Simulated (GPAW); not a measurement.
Crystal: Cu.

```
Cu
1.0
     0.00000    1.80750    1.80750
     1.80750    0.00000    1.80750
     1.80750    1.80750    0.00000
Cu
1
Cartesian
  0.0000 0.0000 0.0000
```

- Program: GPAW 26.7.0
- Task: relaxation of cell and atoms
- Functional: PBEsol
- Dispersion: D3(BJ)+ATM
- Potentials or basis: PAW data sets generated in the run's folder for this functional
- Cutoff: 600 eV
- Basis: pw
- k mesh: 13 × 13 × 13
- Occupations: fermi-dirac, width 0.05 eV
- Spin: no spin polarisation

At the start: pressure -10.0 GPa; volume 11.81 Å³/atom.

**Question.** How do energy, volume and symmetry change on relaxing?

**Answer.** Over 4 steps the energy falls by 23.3 meV/atom and the volume is 11.08 Å³/atom (-6.2 %); space group Fm-3m (No. 225, to 0.05 Å).

Step by step:
```
step  energy change (eV)  largest force (eV/Å)  pressure (GPa)  volume (Å³)
   1              0.0000                0.0000          -10.00        11.81
   2             -0.0174                0.0000           -5.48        11.44
   3             -0.0232                0.0000            0.63        11.04
   4             -0.0233                0.0000           -0.03        11.08
```

Final structure:
```
Cu
1.0
     0.00000    1.76948    1.76948
     1.76948    0.00000    1.76948
     1.76948    1.76948    0.00000
Cu
1
Cartesian
  0.0000 0.0000 0.0000
```

Caveat: with this Cu data set, volumes or pressures lay over 1.5 % or 2 GPa off other programs in two to four cells of ten; the real-space grid changes only in steps as the cell moves; pairwise dispersion overbinds metals, which lowers pressure and volume.

Timing: the GPAW run behind this took 19 s of wall time on one thread of AMD EPYC 9R45 (Zen 5). The host was shared with other jobs, which can slow a run.
